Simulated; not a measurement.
Relativistic treatment of ZrHg

```xyz
2
Lattice="3.1470 0.0000 0.0000 0.0000 3.1470 0.0000 0.0000 0.0000 4.1700" Properties=species:S:1:pos:R:3 pbc="T T T"
Zr    1.5735    1.5735    2.0850
Hg    0.0000    0.0000    0.0000
```

Atoms are numbered in the order listed.

The cell is COD entry 1522699, as deposited and not checked against the literature; nothing was relaxed.

One fixed cell is solved with PBE by full-potential LAPW under different relativistic treatments. Pressure is positive in compression.

Settings: a Γ-centred 13×13×10 k mesh, Fermi–Dirac smearing of 0.03 eV, basis error target 0.5 meV/atom, no spin polarisation.

| setting | P (GPa) |
| --- | --- |
| scalar-relativistic | 4.70 |
| non-relativistic | 16.66 |
| with spin–orbit coupling | 3.69 |
| scalar-relativistic, inner shells corrected to Dirac | 4.75 |

Timing: 4 timed runs behind this (inputs of 2 atoms) took 34 s to 6.4 min of wall time each, on one thread of Arm Neoverse V2 or Intel Xeon 6975P-C (Granite Rapids). The hosts were shared, and the program was a development build.
